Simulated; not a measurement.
# CrB2: relaxed-ion elastic tensor

Theory: DFT PBE, scalar-relativistic, plane waves, PAW. Cutoff 420 eV, 18×18×16 k-points (Γ-centred), Gaussian smearing of 0.20 eV. Collinear spin, site moments 1.0, 0.0, 0.0 μB.

Equilibrium structure at this level:
```yaml
crystal:
  lattice:
    - [2.96141, 0.00000, 0.00000]
    - [-1.48070, 2.56466, 0.00000]
    - [0.00000, 0.00000, 3.02500]
  atoms:
    - { symbol: Cr, position: [0.00000, 0.00000, 0.00000] }
    - { symbol: B, position: [0.33333, 0.66667, 0.50000] }
    - { symbol: B, position: [0.66667, 0.33333, 0.50000] }
```

It was relaxed at this level from a cell as deposited in COD. In a metal, frequencies and elastic constants depend on the k mesh and the smearing, soft modes and shear constants most.

Task: Give the relaxed-ion elastic constants (GPa, Voigt order xx yy zz yz xz xy, on the Cartesian axes of the cell above).

Result:
C11 = 550.1, C12 = 142.8, C13 = 105.9, C22 = 550.1, C23 = 105.9, C33 = 385.5, C44 = 161.5, C55 = 161.5, C66 = 203.7 GPa; the others vanish.

Task: Is the crystal stable against homogeneous strain?

Result: Yes: the least eigenvalue of the tensor is 161.5 GPa.

Task: And the moduli of a polycrystal (Hill averages)?

Result: B = 240 GPa, G = 179 GPa, E = 430 GPa, ν = 0.20.

Time and hardware: the PBE elastic-constant run behind this (3 atoms in its input) took 11 min on one thread of Intel Xeon at 2.7 GHz, with a peak memory of 1.1 GiB. Launch command: `dft run input.yaml --threads 1 --pin off --max-ram 2560MiB --backend cpu --events-out ev --progress --plain --runs-dir out`. The host was shared with other jobs. The program was a development build.
